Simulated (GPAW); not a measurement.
Write an ASE script for GPAW 26.7.0 that does the following.

| Property | Result |
| --- | --- |
| Task | single point |
| Functional | LDA |
| Potentials or basis | the program's PAW data sets (release 1.2.1) made for this functional |
| Cutoff | 650 eV |
| Basis | pw |
| k mesh | 4 × 4 × 3 |
| Occupations | fermi-dirac, width 0.05 eV |
| Spin | no spin polarisation |
| Maxiter | 120 |
| Convergence | default |

The structure of SiO2 lies in POSCAR:

```
SiO2
1.0
    5.0610887587      0.0000000000      0.0000000000
   -2.5305443793      4.3830314358      0.0000000000
    0.0000000000      0.0000000000      5.5405014100
Si O
3 6
Direct
    0.5000000000      0.0000000000      0.0000000000
    0.5000000000      0.5000000000      0.3333333333
    0.0000000000      0.5000000000      0.6666666667
    0.4172565700      0.2086282850      0.1666666667
    0.7913717150      0.2086282850      0.8333333333
    0.2086282850      0.4172565700      0.5000000000
    0.5827434300      0.7913717150      0.1666666667
    0.2086282850      0.7913717150      0.8333333333
    0.7913717150      0.5827434300      0.5000000000
```

The cell comes from a database or a generator and needn't be the stable form of this composition.

One way to write it, as run:

run.py

```python
from ase.dft.bandgap import bandgap
from ase.io import read, write
from ase.units import GPa
from gpaw import GPAW, PW

atoms = read('POSCAR')

calc = GPAW(mode=PW(650),
            xc='LDA',
            kpts={'size': (4, 4, 3), 'gamma': True},
            occupations={'name': 'fermi-dirac', 'width': 0.05},
            nbands=43,
            maxiter=120,
            txt='gpaw.txt')
atoms.calc = calc
energy = atoms.get_potential_energy()
forces = atoms.get_forces()
stress = atoms.get_stress()
calc.write('gs.gpw')
write('result.traj', atoms)
print(f'Energy: {energy:.6f} eV')
print('Forces (eV/A):')
print(forces.round(4))
print('Stress (GPa):', (stress / GPa).round(3))
print('Fermi level:', round(calc.get_fermi_level(), 4), 'eV')
print(f'Gap: {bandgap(calc)[0]:.4f} eV, direct: {bandgap(calc, direct=True)[0]:.4f} eV')
```

Potentials or basis: the program's PAW data sets (release 1.2.1) made for this functional, pw.

Command:

```bash
$ OMP_NUM_THREADS=1 python run.py
```

Results of the run:

* Pressure: -0.2 GPa
* Largest force: 0.185 eV/Å
* Band gap on the k mesh: 5.49 eV, indirect (least direct gap 5.68 eV)

Caveat: the k mesh is coarse; the cutoff is short for stress and forces, so pressures can be off by a GPa or more; an odd mesh through Γ misses points on the zone boundary, where band edges often lie.

Wall time 49 s on 1 thread of Arm Neoverse V2, with other jobs on the host, peak memory 0.24 GiB.
